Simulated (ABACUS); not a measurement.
# NbC (Niobocarbide) (Fm-3m) in ABACUS: reference runs

How does NbC (Niobocarbide) come out in PBE? The cell is run as given and disturbed.

All numbers are computed with ABACUS 3.10.1; they aren't measurements. Logs are shortened: lines on timing, memory, paths and dates and some standing lists are left out, and cuts for length are marked.

## 1. The crystal as given

It takes space group Fm-3m (No. 225, cubic). The conventional cell has a = 4.469 Å, b = 4.469 Å, c = 4.469 Å, α = 90.00°, β = 90.00°, γ = 90.00°. Nb (site symmetry m-3m) is surrounded by 6 C at 2.23 Å. C (site symmetry m-3m) has 6 Nb at 2.23 Å as nearest neighbours.

## 2. Single point, PBE

File INPUT:

```
INPUT_PARAMETERS
suffix              NbC
calculation         scf
basis_type          pw
pseudo_dir          ./
symmetry            1
dft_functional      pbe
ecutwfc             82
pseudo_rcut         10
nspin               1
nbands              13
ks_solver           dav
smearing_method     fd
smearing_sigma      0.00367493
scf_thr             1e-08
scf_nmax            100
mixing_type         broyden
mixing_beta         0.7
cal_force           1
cal_stress          1
kpar                4
```

File STRU:

```
ATOMIC_SPECIES
Nb 92.9064 Nb.upf
C 12.0110 C.upf

LATTICE_CONSTANT
1.8897261246

LATTICE_VECTORS
0.0000000000 2.2345500000 2.2345500000
2.2345500000 0.0000000000 2.2345500000
2.2345500000 2.2345500000 0.0000000000

ATOMIC_POSITIONS
Direct

Nb
0.0
1
0.0000000000 0.0000000000 0.0000000000 1 1 1

C
0.0
1
0.5000000000 0.5000000000 0.5000000000 1 1 1
```

File KPT:

```
K_POINTS
0
Gamma
10 10 10 0 0 0
```

Potentials or basis: PseudoDojo NC SR 0.4.1 PBE standard, plane waves.

The run is started by

```sh
OMP_NUM_THREADS=1 mpirun -np 4 abacus > log
```

running log:

```text
ABACUS v3.10.1

               Atomic-orbital Based Ab-initio Computation at UStc

 ------------------------------------------------------------------------------------

 READING GENERAL INFORMATION
                           global_out_dir = OUT.NbC/
                           global_in_card = INPUT
                               pseudo_dir = ./
                              orbital_dir =
                                    DSIZE = 4
                                    GSIZE = 1

 READING UNITCELL INFORMATION
                                    ntype = 2
                  lattice constant (Bohr) = 1.88973
              lattice constant (Angstrom) = 1

 READING ATOM TYPE 1
                               atom label = Nb
                      L=0, number of zeta = 1
                      L=1, number of zeta = 1
                      L=2, number of zeta = 1
             number of atom for this type = 1

 READING ATOM TYPE 2
                               atom label = C
                      L=0, number of zeta = 1
                      L=1, number of zeta = 1
                      L=2, number of zeta = 1
             number of atom for this type = 1

                        TOTAL ATOM NUMBER = 2
DIRECT COORDINATES
    atom                   x                   y                   z     mag                  vx                  vy                  vz
taud_Nb1            0.0000000000        0.0000000000        0.0000000000  0.0000        0.0000000000        0.0000000000        0.0000000000
taud_C1            0.5000000000        0.5000000000        0.5000000000  0.0000        0.0000000000        0.0000000000        0.0000000000

                          Volume (Bohr^3) = 150.59
                             Volume (A^3) = 22.3151

 Lattice vectors: (Cartesian coordinate: in unit of a_0)
                   +0            +2.23455            +2.23455
             +2.23455                  +0            +2.23455
             +2.23455            +2.23455                  +0
 Reciprocal vectors: (Cartesian coordinate: in unit of 2 pi/a_0)
            -0.223759           +0.223759           +0.223759
            +0.223759           -0.223759           +0.223759
            +0.223759           +0.223759           -0.223759
 The esolver type has been set to : ksdft_pw

                PAO radial cut off (Bohr) = 10

 Read in pseudopotential file is Nb.upf
                     pseudopotential type = NC
          exchange-correlation functional = PBE
                 nonlocal core correction = 1
                        valence electrons = 13
                                     lmax = 2
                           number of zeta = 4
                     number of projectors = 6
                           L of projector = 0
[... 192 lines left out ...]

 number of pseudo atomic orbitals for Nb is 4
WARNING: norm of atomic wavefunction # 3 of atomic type Nb is 0.999884, renormalized
WARNING: norm of atomic wavefunction # 4 of atomic type Nb is 0.999302, renormalized

 number of pseudo atomic orbitals for C is 2
WARNING: norm of atomic wavefunction # 2 of atomic type C is 0.999989, renormalized

 -------------------------------------------
 SELF-CONSISTENT
 -------------------------------------------
                                 init_chg = atomic

 PW ALGORITHM --------------- ION=   1  ELEC=   1--------------------------------

 Density error is 1.05157117309
                          Error Threshold = 0.01
----------------------------------------------------------
     Energy           Rydberg                 eV
----------------------------------------------------------
 E_KohnSham     -136.2172935401      -1853.3313582839
 E_Harris       -139.8504661713      -1902.7632078856
 E_Fermi        1.4380834776         19.5661294944
----------------------------------------------------------
[... 111 lines left out ...]
 Density error is 1.58660651517e-10
                          Error Threshold = 1.43299139821e-10
----------------------------------------------------------
     Energy           Rydberg                 eV
----------------------------------------------------------
 E_KohnSham     -136.7001908669      -1859.9015134774
 E_KS(sigma->0) -136.7000946151      -1859.9002039049
 E_Harris       -136.7001945535      -1859.9015636361
 E_band         -2.1992599969        -29.9224673410
 E_one_elec     -7.1070887197        -96.6969027791
 E_Hartree      14.7031768750        200.0469842022
 E_xc           -30.4430366464       -414.1987628139
 E_Ewald        -113.8530498723      -1549.0502129418
 E_entropy(-TS) -0.0001925035        -0.0026191448
 E_descf        0.0000000000         0.0000000000
 E_exx          0.0000000000         0.0000000000
 E_Fermi        1.3910305895         18.9259421097
----------------------------------------------------------

 charge density convergence is achieved
 final etot is -1859.9015135 eV
 EFERMI = 18.92594211 eV

 STATE ENERGY(eV) AND OCCUPATIONS    NSPIN == 1
 1/12 kpoint (Cartesian) = 0.0000 0.0000 0.0000 (1917 pws)
       1       -36.7656     0.00200000
       2       -12.4905     0.00200000
       3       -12.4905     0.00200000
       4       -12.4905     0.00200000
       5        5.54078     0.00200000
       6        17.6714     0.00200000
       7        17.6714     0.00200000
       8        17.6714     0.00200000
       9        18.7645     0.00192378
      10        18.7645     0.00192378
      11        19.3407    4.99499e-07
      12        19.3407    4.99499e-07
      13        26.6185    3.04999e-70
[... 61 lines left out ...]
 6/12 kpoint (Cartesian) = 0.11188 0.11188 0.11188 (1892 pws)
       1       -36.6582     0.00800000
       2       -13.3328     0.00800000
       3       -12.5725     0.00800000
       4       -12.5725     0.00800000
       5        9.19834     0.00800000
       6        11.4213     0.00800000
       7        13.8507     0.00800000
       8        13.8507     0.00800000
       9        21.1143    7.85129e-22
      10        21.1143    7.85129e-22
      11        22.5466    2.84844e-34
      12        24.8037    7.07694e-54
      13        27.8966    9.66765e-81

[... levels at 6 further k points ...]

------------------------------------------------------------------------------------------
 TOTAL-FORCE (eV/Angstrom)
------------------------------------------------------------------------------------------
                       Nb1         0.0000000000         0.0000000000         0.0000000000
                        C1         0.0000000000         0.0000000000         0.0000000000
------------------------------------------------------------------------------------------

----------------------------------------------------------------
 TOTAL-STRESS (KBAR)
----------------------------------------------------------------
        34.0771951406        -0.0000000000        -0.0000000000
        -0.0000000000        34.0771951406         0.0000000000
        -0.0000000000         0.0000000000        34.0771951406
----------------------------------------------------------------
 TOTAL-PRESSURE: 34.077195 KBAR

 --------------------------------------------
 !FINAL_ETOT_IS -1859.9015134773549107 eV
 --------------------------------------------
```

stdout:

```text
ABACUS v3.10.1

               Atomic-orbital Based Ab-initio Computation at UStc

%%%%%%%%%%%%%%%%%%%%%%%%%%%%%%%%%%%%%%%%%%%%%%%%%%%%%%%%%%%%%%%%%%%%%%%%%%%%%%%%%%%%%%%%%%%%%%%%%%%%%%%%%
 Warning: the number of valence electrons in pseudopotential > 5 for Nb: [Kr] 4d4 5s1
[... 37 lines left out ...]
 TOTAL-STRESS (KBAR)
----------------------------------------------------------------
        34.0771951406        -0.0000000000        -0.0000000000
        -0.0000000000        34.0771951406         0.0000000000
        -0.0000000000         0.0000000000        34.0771951406
----------------------------------------------------------------
 TOTAL-PRESSURE: 34.077195 KBAR
```

Wall time 6.8 s (4 MPI ranks of Intel Xeon Platinum 8488C (Sapphire Rapids), shared host); peak memory 0.28 GiB.

Results:

| Quantity | Value |
| --- | --- |
| Free energy | -1859.9015 eV |
| Pressure | 3.4 GPa |
| Band gap on the k mesh | none (metal or under the smearing width) |

## 3. Single point, PBE (atoms moved at random, drawn with an rms of 0.05 Å)

INPUT: that of step 2 with these lines changed.

```diff
@@ -20,2 +20,4 @@
 cal_stress          1
-kpar                4
+out_chg             1
+out_pot             2
+out_elf             1
```

STRU: that of step 2 with these lines changed.

```diff
@@ -18,3 +18,3 @@
 1
-0.0000000000 0.0000000000 0.0000000000 1 1 1
+-0.0042610000 0.0003310000 0.0077600000 1 1 1
 
@@ -23,2 +23,2 @@
 1
-0.5000000000 0.5000000000 0.5000000000 1 1 1
+0.5091750000 0.5164590000 0.4878700000 1 1 1
```

KPT is that of step 2.

Potentials or basis: PseudoDojo NC SR 0.4.1 PBE standard, plane waves.

The run is started by

```sh
OMP_NUM_THREADS=1 mpirun -np 4 abacus > log
```

running log:

```text
ABACUS v3.10.1

               Atomic-orbital Based Ab-initio Computation at UStc

 ------------------------------------------------------------------------------------

 READING GENERAL INFORMATION
                           global_out_dir = OUT.NbC/
                           global_in_card = INPUT
                               pseudo_dir = ./
                              orbital_dir =
                                    DSIZE = 4
                                    GSIZE = 1

 READING UNITCELL INFORMATION
                                    ntype = 2
                  lattice constant (Bohr) = 1.88973
              lattice constant (Angstrom) = 1

 READING ATOM TYPE 1
                               atom label = Nb
                      L=0, number of zeta = 1
                      L=1, number of zeta = 1
                      L=2, number of zeta = 1
             number of atom for this type = 1

 READING ATOM TYPE 2
                               atom label = C
                      L=0, number of zeta = 1
                      L=1, number of zeta = 1
                      L=2, number of zeta = 1
             number of atom for this type = 1

                        TOTAL ATOM NUMBER = 2
DIRECT COORDINATES
    atom                   x                   y                   z     mag                  vx                  vy                  vz
taud_Nb1            0.9957390000        0.0003310000        0.0077600000  0.0000        0.0000000000        0.0000000000        0.0000000000
taud_C1            0.5091750000        0.5164590000        0.4878700000  0.0000        0.0000000000        0.0000000000        0.0000000000

                          Volume (Bohr^3) = 150.59
                             Volume (A^3) = 22.3151

 Lattice vectors: (Cartesian coordinate: in unit of a_0)
                   +0            +2.23455            +2.23455
             +2.23455                  +0            +2.23455
             +2.23455            +2.23455                  +0
 Reciprocal vectors: (Cartesian coordinate: in unit of 2 pi/a_0)
            -0.223759           +0.223759           +0.223759
            +0.223759           -0.223759           +0.223759
            +0.223759           +0.223759           -0.223759
 The esolver type has been set to : ksdft_pw

                PAO radial cut off (Bohr) = 10

 Read in pseudopotential file is Nb.upf
                     pseudopotential type = NC
          exchange-correlation functional = PBE
                 nonlocal core correction = 1
                        valence electrons = 13
                                     lmax = 2
                           number of zeta = 4
[... 7 lines left out ...]
                PAO radial cut off (Bohr) = 10

 Read in pseudopotential file is C.upf
                     pseudopotential type = NC
          exchange-correlation functional = PBE
                 nonlocal core correction = 1
                        valence electrons = 4
                                     lmax = 1
                           number of zeta = 2
                     number of projectors = 4
                           L of projector = 0
                           L of projector = 0
                           L of projector = 1
                           L of projector = 1
     initial pseudo atomic orbital number = 14

 SETUP THE ELECTRONS NUMBER
            electron number of element Nb = 13
      total electron number of element Nb = 13
             electron number of element C = 4
       total electron number of element C = 4
            AUTOSET number of electrons:  = 17
                           occupied bands = 9
                                   NBANDS = 13
                                   NLOCAL = 18

[... 120 lines left out ...]
           k-point number in this process = 504
       minimum distributed K point number = 504
[... stars of the k points ...]

[... K-POINTS CARTESIAN COORDINATES: 504 rows ...]

[... K-POINTS DIRECT COORDINATES: 504 rows ...]

 SETUP PLANE WAVES FOR WAVE FUNCTIONS
     energy cutoff for wavefunc (unit:Ry) = 82
              fft grid for wave functions = [ 36, 36, 36 ]
                    number of plane waves = 2685
                         number of sticks = 253

 PARALLEL PW FOR WAVE FUNCTIONS
     PROC   COLUMNS(POT)             PW
        1             63            671
        2             63            671
        3             64            673
        4             63            670
 --------------- sum -------------------
        4            253           2685

 SETUP NONLOCAL PSEUDOPOTENTIALS IN PLANE WAVE BASIS
 Nb non-local projectors:
 projector 1 L=0
 projector 2 L=0
 projector 3 L=1
 projector 4 L=1
 projector 5 L=2
 projector 6 L=2
 C non-local projectors:
 projector 1 L=0
 projector 2 L=0
 projector 3 L=1
 projector 4 L=1
      TOTAL NUMBER OF NONLOCAL PROJECTORS = 26

 Init Non-Local PseudoPotential table :
 Init Non-Local-Pseudopotential done.

                                     npwx = 491

 Make real space PAO into reciprocal space.
       max mesh points in Pseudopotential = 1001
     dq(describe PAO in reciprocal space) = 0.01
                                    max q = 1091

 number of pseudo atomic orbitals for Nb is 4
WARNING: norm of atomic wavefunction # 3 of atomic type Nb is 0.999884, renormalized
WARNING: norm of atomic wavefunction # 4 of atomic type Nb is 0.999302, renormalized

 number of pseudo atomic orbitals for C is 2
WARNING: norm of atomic wavefunction # 2 of atomic type C is 0.999989, renormalized

 -------------------------------------------
 SELF-CONSISTENT
 -------------------------------------------
                                 init_chg = atomic

 PW ALGORITHM --------------- ION=   1  ELEC=   1--------------------------------

 Density error is 1.05197397579
                          Error Threshold = 0.01
----------------------------------------------------------
     Energy           Rydberg                 eV
----------------------------------------------------------
 E_KohnSham     -136.2156521957      -1853.3090266477
 E_Harris       -139.8381374911      -1902.5954675860
 E_Fermi        1.4382654857         19.5686058417
----------------------------------------------------------
[... 87 lines left out ...]
 Density error is 9.59826414158e-09
                          Error Threshold = 9.99229729409e-09
----------------------------------------------------------
     Energy           Rydberg                 eV
----------------------------------------------------------
 E_KohnSham     -136.6982859044      -1859.8755951324
 E_KS(sigma->0) -136.6981796711      -1859.8741497547
 E_Harris       -136.6981216758      -1859.8733606884
 E_band         -2.1983247903        -29.9097432027
 E_one_elec     -7.1504179583        -97.2864273139
 E_Hartree      14.7274159843        200.3767742026
 E_xc           -30.4460541575       -414.2398181582
 E_Ewald        -113.8290173064      -1548.7232331075
 E_entropy(-TS) -0.0002124665        -0.0028907554
 E_descf        0.0000000000         0.0000000000
 E_exx          0.0000000000         0.0000000000
 E_Fermi        1.3911362379         18.9273795300
----------------------------------------------------------

 charge density convergence is achieved
 final etot is -1859.8755951 eV
 EFERMI = 18.92737953 eV
The vacuum level is 11.976752731 eV

 STATE ENERGY(eV) AND OCCUPATIONS    NSPIN == 1
 1/504 kpoint (Cartesian) = 0.0000 0.0000 0.0000 (481 pws)
       1       -36.7605     0.00200000
       2       -12.4922     0.00200000
       3       -12.4845     0.00200000
       4       -12.4843     0.00200000
       5        5.54398     0.00200000
       6        17.5029     0.00200000
       7        17.5155     0.00200000
       8        17.6755     0.00200000
       9        18.3704     0.00199997
      10        18.8955     0.00130809
      11        18.9466    0.000810321
      12        19.3862    2.07087e-07
      13        19.7721    9.20462e-11
[... 61 lines left out ...]
 6/504 kpoint (Cartesian) = -0.11188 0.11188 0.11188 (479 pws)
       1       -36.6530     0.00200000
       2       -13.3306     0.00200000
       3       -12.5719     0.00200000
       4       -12.5670     0.00200000
       5        9.18724     0.00200000
       6        11.4289     0.00200000
       7        13.8551     0.00200000
       8        13.8671     0.00200000
       9        21.1038    2.49609e-22
      10        21.1186    1.85581e-22
      11        22.5425    7.94489e-35
      12        24.7399    6.51734e-54
      13        27.8143    1.28947e-80

[... levels at 498 further k points ...]

------------------------------------------------------------------------------------------
 TOTAL-FORCE (eV/Angstrom)
------------------------------------------------------------------------------------------
                       Nb1        -0.0923557066        -0.1591235627         0.7514933538
                        C1         0.0923557066         0.1591235627        -0.7514933538
------------------------------------------------------------------------------------------

----------------------------------------------------------------
 TOTAL-STRESS (KBAR)
----------------------------------------------------------------
        34.3417340405        -0.0908616130         0.0352260951
        -0.0908616130        34.9671836512         0.0403070030
         0.0352260951         0.0403070030        52.1972433480
----------------------------------------------------------------
 TOTAL-PRESSURE: 40.502054 KBAR

 --------------------------------------------
 !FINAL_ETOT_IS -1859.8755951323576028 eV
 --------------------------------------------
```

It took 67 s on 4 MPI ranks of Intel Xeon Platinum 8488C (Sapphire Rapids), shared host; peak memory 0.44 GiB.

The run converged, but a check on its numbers failed (symmetry, net force, bounds or a known fault of this set-up), so they aren't taken as properties of the crystal.

Caveat: a filled level was missed at some k points.
